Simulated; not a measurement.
# C on a N site in GaN

Theory: DFT PBE, scalar-relativistic, plane waves, PAW. Run with 420 eV cutoff, 3×3×3 k-mesh, Gaussian smearing of 0.01 eV, collinear spin in charge 0 alone.

Host crystal, relaxed:

```
Ga N
1.0
     3.21837    0.00000    0.00000
    -1.60919    2.78719    0.00000
     0.00000    0.00000    5.24317
Ga N
2 2
Direct
  0.66667 0.33333 0.49913
  0.33333 0.66667 0.99913
  0.66667 0.33333 0.87587
  0.33333 0.66667 0.37587
```

Supercell of 16 atoms, rows in host cell vectors: 0 0 -1; -2 -2 0; 0 2 0. Atoms relax at the host's cell from a start displaced at random by 0.06 Å near the defect, so other minima may exist. The cell is small, so energies carry finite-size errors of tenths of an eV. The host's Kohn–Sham gap is 1.71 eV. Atoms are taken from and returned to the elements' standard states. Charged cells are corrected for image charges with the computed static dielectric tensor (mean 10.9) and aligned with the host's potential at far atoms (alignment terms reach 0.01 eV; the program doubts the alignment in some charges, where it is up to 0.01 eV). No band-filling term is added, and the Fermi level counts from the host's valence band top.

Starting moments were lost in some runs.

Defect: C on a N site set at (0.667, 0.333, 0.876) of the host cell. Before relaxation its nearest neighbours are 3 Ga at 1.97 Å, 1 Ga at 1.98 Å.

| charge | E_f at the valence band top (eV) | over the neutral state (eV) | moment (μB) | largest move (Å) | atoms near the site |
| --- | --- | --- | --- | --- | --- |
| 0 | 3.29 | 0.00 | 0.04 | 0.03 | 1 Ga at 1.96 Å, 3 Ga at 1.98 Å |
| -1 | 3.98 | 0.69 | 0.00 | 0.03 | 3 Ga at 1.94 Å, 1 Ga at 1.95 Å |

Among the charges computed the stable one is 0 at the valence band top, changing to -1 at 0.69 eV. In charge 0 the cell has partly filled bands: a level of the defect may be part filled, the carrier may sit in the host's bands, or levels may cross between the k points, so transitions that involve it are doubtful.

Cost: 3 runs of about 23 core-minutes in all, on AMD EPYC (Zen 3) (shared hosts).